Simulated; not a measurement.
**Calculated quadrupolar parameters for Na6S2ClO8F**

The cell is a COD entry, its atoms then relaxed with PBE in this cell.

```xyz
18
Lattice="0.0000 5.0400 5.0400 5.0400 0.0000 5.0400 5.0400 5.0400 0.0000" Properties=species:S:1:pos:R:3 pbc="T T T"
Na    2.2515    5.0400    5.0400
Na    5.0400    2.2515    5.0400
Na    7.8285    5.0400    5.0400
Na    5.0400    7.8285    5.0400
Na    5.0400    5.0400    2.2515
Na    5.0400    5.0400    7.8285
S     2.5200    2.5200    2.5200
S     7.5600    7.5600    7.5600
Cl    5.0400    5.0400    5.0400
O     1.6564    1.6564    1.6564
O     8.4236    6.6964    6.6964
O     3.3836    3.3836    1.6564
O     6.6964    8.4236    6.6964
O     1.6564    3.3836    3.3836
O     8.4236    8.4236    8.4236
O     3.3836    1.6564    3.3836
O     6.6964    6.6964    8.4236
F     0.0000    0.0000    0.0000
```

Atom numbers follow the list; atoms alike are taken as one site, whose name carries the number of the first.

Method: Kohn–Sham DFT, PBE, plane waves and PAW, scalar-relativistic, 420 eV cutoff, Γ-centred 4×4×4 k-points, Fermi–Dirac smearing 0.02 eV.

V_zz is the principal component of the electric field gradient with the largest magnitude, η = (V_xx − V_yy)/V_zz and C_Q = eQV_zz/h. Directions are in the Cartesian axes of the cell vectors above, for the atom listed; none is given where the gradient is under 0.02 or η is above 0.95.

```json
{"site": "Na", "first atom": "1", "first shell": "1 F at 2.25 Å, 4 O at 2.42 Å, 1 Cl at 2.79 Å", "V_zz (10²¹ V/m²)": "-0.14", "η": "0.00", "direction of V_zz (x, y, z)": "1.00 0.00 0.00"}
{"site": "S", "first atom": "7", "first shell": "4 O at 1.50 Å", "V_zz (10²¹ V/m²)": "0.00", "η": "–", "direction of V_zz (x, y, z)": "–"}
{"site": "Cl", "first atom": "9", "first shell": "6 Na at 2.79 Å", "V_zz (10²¹ V/m²)": "0.00", "η": "–", "direction of V_zz (x, y, z)": "–"}
{"site": "O", "first atom": "10", "first shell": "1 S at 1.50 Å; also 3 Na at 2.42 Å", "V_zz (10²¹ V/m²)": "13.56", "η": "0.00", "direction of V_zz (x, y, z)": "0.58 0.58 0.58"}
{"site": "F", "first atom": "18", "first shell": "6 Na at 2.25 Å", "V_zz (10²¹ V/m²)": "0.00", "η": "–", "direction of V_zz (x, y, z)": "–"}
```

An axis of threefold or higher order runs through Na and O, so V_zz lies along it and η is zero. S, Cl and F sit on a cubic site, where every gradient vanishes.

Time and hardware: the run behind this (18 atoms in its input) needed 28 s (wall time) on one thread of Arm Neoverse V2. Command: `dft run input.yaml --threads 1 --pin off --max-ram 2560MiB --backend cpu --events-out ev --progress --plain --runs-dir out`. The host was shared with other jobs. The program was a development build.
